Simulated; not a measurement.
# A two-dimensional sheet of ZrSe₂: a line through an energy map

Aim: follow the energy of a two-dimensional sheet of ZrSe₂ (3 atoms in the cell) along one coordinate, lattice constant a of the sheet (both vectors scaled alike), with the other held at thickness: height of Se3 above Se1, all heights scaled alike = 3.105 Å.

The COD entry's cell or inner coordinates are ideal or old and differ from later refinements, so a difference from it is no clean test against experiment.

Program: an electronic-structure code. Level of theory: DFT PBE+D3(BJ), scalar-relativistic, plane waves, PAW. These are calculated values, not measurements.

23 further runs of the same task are left out: 1 that didn't finish, 22 set aside as unsound or not needed. Runs told in other sessions of the task aren't counted.

### Step 1. The structure to begin with

It takes space group P-3m1 (No. 164, trigonal). Conventional cell: a = 3.529 Å, b = 3.529 Å, c = 32.393 Å, α = 90.00°, β = 90.00°, γ = 120.00°. Se (site symmetry 3m) has 3 Zr at 2.56 Å in its first shell of neighbours. Zr (site symmetry -3m) is surrounded by 6 Se at 2.56 Å.

As a file:

```
CELL_PARAMETERS angstrom
3.52900 0.00000 0.00000
-1.76450 3.05620 0.00000
0.00000 0.00000 32.39269
ATOMIC_POSITIONS crystal
Se 0.66667 0.33333 0.45207
Zr 0.00000 0.00000 0.50000
Se 0.33333 0.66667 0.54793
```

This is the geometry of the first run shown, built on a cell relaxed beforehand with the same method.

### Step 2. What is varied

Atoms count from 1 in the order of the input.

The lattice constant and the thickness of a sheet are varied, nothing relaxed.

- lattice constant a of the sheet (both vectors scaled alike): 7 values from 3.529 to 3.980 Å
- thickness: height of Se3 above Se1, all heights scaled alike: 7 values from 2.939 to 3.436 Å

Nothing else is relaxed. Points are written as (first, second).

### Step 3. The run at (3.529 Å, 3.105 Å)

Along c the cell is not periodic, so the sheet has no images above or below.

input.yaml

```yaml
crystal:
  lattice:
    - [3.529, 0.0, 0.0]
    - [-1.7645, 3.05620365, 0.0]
    - [0.0, 0.0, 32.3926861779]
  atoms:
    - { symbol: Se, position: [0.6666666667, 0.3333333333, 0.4520725144] }
    - { symbol: Zr, position: [0.0, 0.0, 0.5] }
    - { symbol: Se, position: [0.3333333333, 0.6666666667, 0.5479274856] }
  periodic: [true, true, false]
basis:
  ecutwfc: 420
kpoints:
  mp_grid: { grid: [12, 12, 1] }
hamiltonian:
  xc: pbe
  pseudopotentials: { kind: paw, paw: { folder: soft_1 } }
  dispersion: d3bj
scf:
  occupations: { method: gaussian, width: 0.02 }
output:
  forces: true
  stress: true
  eigenvalues: true
```

Launch:

```sh
$ dft run input.yaml --threads 1 --pin off --max-ram 3072MiB --backend cpu --events-out ev --progress --plain --runs-dir out
```

What it wrote, cut to the lines that bear on the results:

```text
Warning: RAYON_NUM_THREADS=1 ignored (pool sized by the plan → 1); use --threads N
[...]
Pseudopotentials: kind: paw
Pseudopotential: Se, paw, valence charge 16, recommended cutoff 420 eV (normal), <dir>
Pseudopotential: Zr, paw, valence charge 12, recommended cutoff 420 eV (normal), <dir>
Functional definition: PBE
[...]
Crystal: 3 atoms, lattice volume = 349.366 Å³
Basis set: ecut = 420 eV, 6775 PW (Γ), exchange–correlation on 48×48×450 points (8 copies of the dense FFT grid, shifted against one another)
Bands: 27, of which v1, the nominal top of the filled ones, is band 22 counted from 1 (21 counted from 0)
Symmetry: 12 space group operations
Space group: P-3m1 (ITA 164), of the structure as read, at distance tolerance 7.0e-5 Å
k-points: 19 of 144
[...]
SCF iter   1: F=—  HF=-15126.932710 eV  |F-HF|=—  |Δ(HF+E_count)|=         —  Δρ=1.63e-2  dr2=1.78e0  ethr=3.10e-3  ⟨swp⟩=15.1  Hψ=3615  notcnv=0
[...]
SCF iter   8: F=-15126.416633 eV  HF=-15126.416633 eV  |F-HF|=6.35e-8  |Δ(HF+E_count)|=   7.09e-7  Δρ=2.10e-6  dr2=1.37e-8  ethr=2.27e-10  ⟨swp⟩=19.2  Hψ=3309  notcnv=0
[...]
SCF converged after 8 iterations
Free energy (F): -15126.416633 eV
[...]
E sigma→0 (E₀):  -15126.416525 eV
Entropy (-TS):   -0.000214 eV (-0.071 meV/atom)
Fermi energy:    -5.106044 eV
[...]
--- Forces (eV/Å), atoms counted from 1 ---
  atom   1  Se     0.00000000    -0.00000000    -1.88193031
  atom   2  Zr     0.00000000     0.00000000     0.00000000
  atom   3  Se     0.00000000     0.00000000     1.88193031
[...]
--- 2D stress c σ (N/m, compression-positive) ---
       10.626903       0.000000       0.000000
        0.000000      10.626903       0.000000
        0.000000       0.000000       0.000000
  P = ½ c Tr σ = 10.6269 N/m
--- Band table (eV; the first three rows and the last of 19) ---
[...]
```

Run time: 10 s. Hardware: 1 thread of Arm Neoverse V2, shared host; peak memory 0.55 GiB.

This gives work function 5.11 eV.

### Step 4. The run at (3.604 Å, 3.105 Å)

input.yaml: that of step 3 with these lines changed.

```diff
@@ -2,4 +2,4 @@
   lattice:
-    - [3.529, 0.0, 0.0]
-    - [-1.7645, 3.05620365, 0.0]
+    - [3.604, 0.0, 0.0]
+    - [-1.802, 3.1211555552, 0.0]
     - [0.0, 0.0, 32.3926861779]
```

Launch:

```sh
$ dft run input.yaml --threads 1 --pin off --max-ram 3072MiB --backend cpu --events-out ev --progress --plain --runs-dir out
```

What it wrote, cut to the lines that bear on the results:

```text
[...]
SCF converged after 8 iterations
Free energy (F): -15126.670022 eV
[...]
E sigma→0 (E₀):  -15126.670022 eV
Entropy (-TS):   -0.000000 eV (-0.000 meV/atom)
Fermi energy:    -5.144159 eV
[...]
--- Forces (eV/Å), atoms counted from 1 ---
  atom   1  Se    -0.00000000     0.00000000    -1.31234976
  atom   2  Zr     0.00000000     0.00000000     0.00000000
  atom   3  Se     0.00000000    -0.00000000     1.31234976
[...]
--- 2D stress c σ (N/m, compression-positive) ---
        7.022959       0.000000       0.000000
        0.000000       7.022959       0.000000
        0.000000       0.000000       0.000000
  P = ½ c Tr σ = 7.0230 N/m
--- Band table (eV; the first three rows and the last of 19) ---
[...]
```

Wall time 10 s (1 thread of Arm Neoverse V2, shared host); peak memory 0.56 GiB.

Read from this run: gap on the mesh 0.11 eV (a mesh can miss band crossings, so it may be none).

### Step 5. The run at (3.680 Å, 3.105 Å)

input.yaml: that of step 4 with these lines changed.

```diff
@@ -2,4 +2,4 @@
   lattice:
-    - [3.604, 0.0, 0.0]
-    - [-1.802, 3.1211555552, 0.0]
+    - [3.68, 0.0, 0.0]
+    - [-1.84, 3.1869734859, 0.0]
     - [0.0, 0.0, 32.3926861779]
```

Launch:

```sh
$ dft run input.yaml --threads 1 --pin off --max-ram 3072MiB --backend cpu --events-out ev --progress --plain --runs-dir out
```

What it wrote, cut to the lines that bear on the results:

```text
Warning: RAYON_NUM_THREADS=1 ignored (pool sized by the plan → 1); use --threads N
[...]
[... 4 set-up lines as earlier in the session ...]
[...]
Crystal: 3 atoms, lattice volume = 379.903 Å³
Basis set: ecut = 420 eV, 7429 PW (Γ), exchange–correlation on 50×50×450 points (8 copies of the dense FFT grid, shifted against one another)
Bands: 27, of which v1, the nominal top of the filled ones, is band 22 counted from 1 (21 counted from 0)
[... 1 set-up line as earlier in the session ...]
Space group: P-3m1 (ITA 164), of the structure as read, at distance tolerance 7.2e-5 Å
k-points: 19 of 144
[...]
SCF iter   1: F=—  HF=-15127.295744 eV  |F-HF|=—  |Δ(HF+E_count)|=         —  Δρ=1.64e-2  dr2=1.58e0  ethr=3.10e-3  ⟨swp⟩=15.0  Hψ=3527  notcnv=0
[...]
SCF iter   8: F=-15126.829190 eV  HF=-15126.829190 eV  |F-HF|=2.24e-8  |Δ(HF+E_count)|=   2.67e-7  Δρ=2.61e-6  dr2=6.35e-8  ethr=2.27e-10  ⟨swp⟩=17.3  Hψ=3582  notcnv=0
[...]
SCF converged after 8 iterations
Free energy (F): -15126.829190 eV
[...]
E sigma→0 (E₀):  -15126.829190 eV
Fermi energy:    -5.233919 eV
[...]
--- Forces (eV/Å), atoms counted from 1 ---
  atom   1  Se    -0.00000000     0.00000000    -0.84073302
  atom   2  Zr     0.00000000     0.00000000     0.00000000
  atom   3  Se     0.00000000    -0.00000000     0.84073302
[...]
--- 2D stress c σ (N/m, compression-positive) ---
        3.721281       0.000000       0.000000
       -0.000000       3.721281       0.000000
        0.000000       0.000000       0.000000
  P = ½ c Tr σ = 3.7213 N/m
--- Band table (eV; the first three rows and the last of 19) ---
[...]
```

It took 12 s on 1 thread of Arm Neoverse V2, shared host; peak memory 0.57 GiB.

This gives gap on the mesh 0.31 eV (a mesh can miss band crossings, so it may be none).

### Step 6. Point (3.755 Å, 3.105 Å)

input.yaml: that of step 5 with these lines changed.

```diff
@@ -2,4 +2,4 @@
   lattice:
-    - [3.68, 0.0, 0.0]
-    - [-1.84, 3.1869734859, 0.0]
+    - [3.755, 0.0, 0.0]
+    - [-1.8775, 3.2519253912, 0.0]
     - [0.0, 0.0, 32.3926861779]
```

Launch:

```sh
$ dft run input.yaml --threads 1 --pin off --max-ram 3072MiB --backend cpu --events-out ev --progress --plain --runs-dir out
```

What it wrote, cut to the lines that bear on the results:

```text
[...]
SCF converged after 8 iterations
Free energy (F): -15126.898610 eV
[...]
E sigma→0 (E₀):  -15126.898610 eV
Fermi energy:    -5.315432 eV
[...]
--- Forces (eV/Å), atoms counted from 1 ---
  atom   1  Se    -0.00000000    -0.00000000    -0.43057526
  atom   2  Zr     0.00000000     0.00000000     0.00000000
  atom   3  Se     0.00000000     0.00000000     0.43057526
[...]
--- 2D stress c σ (N/m, compression-positive) ---
        0.973482      -0.000000       0.000000
        0.000000       0.973482       0.000000
        0.000000       0.000000       0.000000
  P = ½ c Tr σ = 0.9735 N/m
--- Band table (eV; the first three rows and the last of 19) ---
[...]
```

It took 12 s on 1 thread of Arm Neoverse V2, shared host; peak memory 0.59 GiB.

This gives gap on the mesh 0.49 eV (a mesh can miss band crossings, so it may be none).

### Step 7. Changing settings: lower_state_search off, ecutwfc left out

input.yaml: that of step 6 with these lines changed.

```diff
@@ -10,4 +10,2 @@
   periodic: [true, true, false]
-basis:
-  ecutwfc: 420
 kpoints:
@@ -20,5 +18,6 @@
   occupations: { method: gaussian, width: 0.02 }
+  lower_state_search: "off"
 output:
   forces: true
+  eigenvalues: true
   stress: true
-  eigenvalues: true
```

Launch:

```sh
$ dft run input.yaml --threads 1 --pin off --max-ram 3072MiB --backend cpu --events-out ev --progress --plain --runs-dir out
```

What it wrote, cut to the lines that bear on the results:

```text
Warning: RAYON_NUM_THREADS=1 ignored (pool sized by the plan → 1); use --threads N
[...]
[... 4 set-up lines as earlier in the session ...]
[...]
Crystal: 3 atoms, lattice volume = 395.546 Å³
Basis set: ecut = 420 eV, 7801 PW (Γ), exchange–correlation on 54×54×450 points (8 copies of the dense FFT grid, shifted against one another)
Bands: 27, of which v1, the nominal top of the filled ones, is band 22 counted from 1 (21 counted from 0)
[... 1 set-up line as earlier in the session ...]
Space group: P-3m1 (ITA 164), of the structure as read, at distance tolerance 7.3e-5 Å
k-points: 19 of 144
[...]
SCF iter   1: F=—  HF=-15127.379237 eV  |F-HF|=—  |Δ(HF+E_count)|=         —  Δρ=1.67e-2  dr2=1.67e0  ethr=3.10e-3  ⟨swp⟩=13.8  Hψ=3389  notcnv=0
[...]
SCF iter   8: F=-15126.898610 eV  HF=-15126.898610 eV  |F-HF|=2.59e-8  |Δ(HF+E_count)|=   2.47e-8  Δρ=2.69e-6  dr2=6.37e-8  ethr=2.27e-10  ⟨swp⟩=17.2  Hψ=3401  notcnv=0
[...]
SCF converged after 8 iterations
Free energy (F): -15126.898610 eV
[...]
E sigma→0 (E₀):  -15126.898610 eV
Fermi energy:    -5.315432 eV
[...]
--- Forces (eV/Å), atoms counted from 1 ---
  atom   1  Se    -0.00000000    -0.00000000    -0.43057526
  atom   2  Zr     0.00000000     0.00000000     0.00000000
  atom   3  Se     0.00000000     0.00000000     0.43057526
[...]
--- 2D stress c σ (N/m, compression-positive) ---
        0.973482      -0.000000       0.000000
        0.000000       0.973482       0.000000
        0.000000       0.000000       0.000000
  P = ½ c Tr σ = 0.9735 N/m
--- Band table (eV; the first three rows and the last of 19) ---
[...]
```

Run time: 12 s. Hardware: 1 thread of Arm Neoverse V2, shared host; peak memory 0.59 GiB.

| run | ending | energy change | gap (eV) | force (eV/Å) | cycles | time |
| --- | --- | --- | --- | --- | --- | --- |
| step 6 | converged | 0 | 0.49 | 0.43 | 8 | 12 s |
| variant | converged | 0.0 meV/atom | 0.49 | 0.43 | 8 | 12 s |

The changed input (search for lower states) leaves the energy the same to the digits printed.

### Step 8. Point (3.830 Å, 3.105 Å)

input.yaml: that of step 6 with these lines changed.

```diff
@@ -2,4 +2,4 @@
   lattice:
-    - [3.755, 0.0, 0.0]
-    - [-1.8775, 3.2519253912, 0.0]
+    - [3.83, 0.0, 0.0]
+    - [-1.915, 3.3168772965, 0.0]
     - [0.0, 0.0, 32.3926861779]
```

Launch:

```sh
$ dft run input.yaml --threads 1 --pin off --max-ram 3072MiB --backend cpu --events-out ev --progress --plain --runs-dir out
```

What it wrote, cut to the lines that bear on the results:

```text
[...]
SCF converged after 9 iterations
Free energy (F): -15126.891846 eV
[...]
E sigma→0 (E₀):  -15126.891846 eV
Fermi energy:    -5.390430 eV
[...]
--- Forces (eV/Å), atoms counted from 1 ---
  atom   1  Se     0.00000000    -0.00000000    -0.06999287
  atom   2  Zr     0.00000000    -0.00000000     0.00000000
  atom   3  Se    -0.00000000     0.00000000     0.06999287
[...]
--- 2D stress c σ (N/m, compression-positive) ---
       -1.337701       0.000000       0.000000
        0.000000      -1.337701       0.000000
        0.000000       0.000000       0.000000
  P = ½ c Tr σ = -1.3377 N/m
--- Band table (eV; the first three rows and the last of 19) ---
[...]
```

Wall time 13 s (1 thread of Arm Neoverse V2, shared host); peak memory 0.6 GiB.

This gives gap on the mesh 0.64 eV (a mesh can miss band crossings, so it may be none).

### Step 9. Grid point (3.905 Å, 3.105 Å)

input.yaml: that of step 8 with these lines changed.

```diff
@@ -2,4 +2,4 @@
   lattice:
-    - [3.83, 0.0, 0.0]
-    - [-1.915, 3.3168772965, 0.0]
+    - [3.905, 0.0, 0.0]
+    - [-1.9525, 3.3818292018, 0.0]
     - [0.0, 0.0, 32.3926861779]
```

Launch:

```sh
$ dft run input.yaml --threads 1 --pin off --max-ram 3072MiB --backend cpu --events-out ev --progress --plain --runs-dir out
```

What it wrote:

```text
[... 34 lines left out ...]
SCF 1 converged in 9 iterations: F = -15126.818556 eV  dr2 = 9.35e-9
SCF converged after 9 iterations
Free energy (F): -15126.818556 eV
Harris-Foulkes:  -15126.818556 eV  (|F-HF|=3.91e-9)
Internal energy: -15126.818556 eV  (E = F + TS)
E sigma→0 (E₀):  -15126.818556 eV
Fermi energy:    -5.459057 eV
--- Per-component energies (eV) ---
  E_band       = -1526.397112
  E_kinetic    = 533.747478
  E_local      = -92078.208573  (includes V_loc(G=0)·N_el)
  E_nonlocal   = -636.226914
  E_hartree    = 45743.468902
  E_xc         = -324.450332
  E_vxc        = -362.777074  (∫ρ·V_xc dr)
  E_paw        = -7223.358054  (= ΣΔE_a)
  E_vpaw       = -469.864628  (= ΣTr[D̂ρ^β])
  E_aug_tail   = -0.000777  (compensation charges beyond the density's cutoff)
  E_ewald      = 38858.968791
  E_disp       = -0.759077  (pairwise vdW)
  E_smearing   = -0.000000  (= −TS)
  E_closure    = 0.000000  (closes the sum)
  Σ components = -15126.818556   (vs F -15126.818556, Δ=0.00e0)
--- Forces (eV/Å), atoms counted from 1 ---
  atom   1  Se     0.00000000     0.00000000     0.24568300
  atom   2  Zr     0.00000000     0.00000000     0.00000000
  atom   3  Se    -0.00000000    -0.00000000    -0.24568300
  max |Σ_I F_I| component: 1.16e-18 eV/Å
--- 2D stress c σ (N/m, compression-positive) ---
       -3.272343       0.000000       0.000000
       -0.000000      -3.272343       0.000000
        0.000000       0.000000       0.000000
  P = ½ c Tr σ = -3.2723 N/m
--- Band table (eV; the first three rows and the last of 19) ---
  k-point 0: bands = ["-55.3460", "-52.4497", "-52.4497", "-52.4495", "-52.4495", "-52.4433", "-52.4433", "-52.4430", "-52.4430", "-52.4398", "-52.4397", "-33.3486", "-33.2600", "-33.2600", "-18.4393", "-17.5917", "-9.4785", "-8.2625", "-8.2625", "-6.6447", "-5.8399", "-5.8399", "-4.6579", "-4.6579", "-3.9543", "-1.3410", "-1.3410"]
  k-point 1: bands = ["-55.3456", "-52.4496", "-52.4496", "-52.4495", "-52.4494", "-52.4433", "-52.4433", "-52.4430", "-52.4430", "-52.4398", "-52.4397", "-33.3466", "-33.2689", "-33.2620", "-18.3865", "-17.5926", "-9.4033", "-8.4099", "-8.2294", "-6.4979", "-6.3498", "-6.0613", "-4.5788", "-4.4136", "-3.8089", "-1.7773", "-1.3982"]
  k-point 2: bands = ["-55.3444", "-52.4496", "-52.4495", "-52.4494", "-52.4493", "-52.4433", "-52.4433", "-52.4430", "-52.4430", "-52.4397", "-52.4397", "-33.3411", "-33.2931", "-33.2672", "-18.2392", "-17.5945", "-9.2002", "-8.6779", "-8.1478", "-7.2626", "-6.4349", "-6.2926", "-4.6402", "-3.9906", "-3.5295", "-2.2196", "-1.4912"]
  k-point 18: bands = ["-55.3389", "-52.4494", "-52.4493", "-52.4493", "-52.4478", "-52.4432", "-52.4432", "-52.4430", "-52.4429", "-52.4395", "-52.4395", "-33.3497", "-33.3497", "-33.3147", "-17.5215", "-17.5215", "-8.9968", "-8.9620", "-8.9620", "-7.6598", "-7.6598", "-7.5391", "-4.0827", "-3.3862", "-3.3862", "-1.5475", "-1.5475"]
```

Wall time 13 s (1 thread of Arm Neoverse V2, shared host); peak memory 0.6 GiB.

This gives gap on the mesh 0.76 eV; ionisation potential 5.84 eV; electron affinity 5.08 eV.

(Part 1 of 2 ends here.)
